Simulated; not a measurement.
Debugging a calculation of ZrCl₂

Intended: ZrCl₂, PBE, plane waves and PAW. The input:

```yaml
crystal:
  lattice:
    - [1.6910004513, 0.9762995657, 6.46]
    - [-1.6910004513, 0.9762995657, 6.46]
    - [0.0, -1.9525991315, 6.46]
  atoms:
    - { symbol: Zr, position: [0.0, 0.0, 0.0] }
    - { symbol: Cl, position: [0.579, 0.579, 0.579] }
    - { symbol: Cl, position: [0.754, 0.754, 0.754] }
basis:
  ecutwfc: 420
kpoints:
  mp_grid: { grid: [9, 9, 9] }
hamiltonian:
  xc: gga
scf:
  occupations: { method: gaussian, width: 0.02 }
output:
  forces: true
  stress: true
  eigenvalues: true
```

The program printed:

```text
Error: YAML parse error: error: line 15 column 7: hamiltonian.xc: unknown variant `gga`, expected one of `lda`, `lda-pw`, `pw92`, `pbe`, `pbesol`, `rpbe`, `revpbe`, `blyp`, `pbe0`, `revpbe0`, `b3lyp`, `b3lyp5`, `hse06`, `wpbeh`, `hiss`, `lc_wpbe`, `cam_b3lyp`, `hf`, `r2scan`, `r2scanh`, `r2scan0`, `r2scan50`
  --> <input>:15:7
   |
13 |   mp_grid: { grid: [9, 9, 9] }
14 | hamiltonian:
15 |   xc: gga
   |       ^ hamiltonian.xc: unknown variant `gga`, expected one of `lda`, `lda-pw`, `pw92`, `pbe`, `pbesol`, `rpbe`, `revpbe`, `blyp`, `pbe0`, `revpbe0`, `b3lyp`, `b3lyp5`, `hse06`, `wpbeh`, `hiss`, `lc_wpbe`, `cam_b3lyp`, `hf`, `r2scan`, `r2scanh`, `r2scan0`, `r2scan50`
16 | scf:
17 |   occupations: { method: gaussian, width: 0.02 }
   |
```

Task: Why did this happen?

Result: The fault is a functional's name that the program doesn't know. The name isn't in the program's list. The cure is a listed name.

Fix:

```diff
 hamiltonian:
-  xc: gga
+  xc: pbe
```

The mended run converges, with a gap on the mesh of 0.88 eV, a pressure of 2.82 GPa.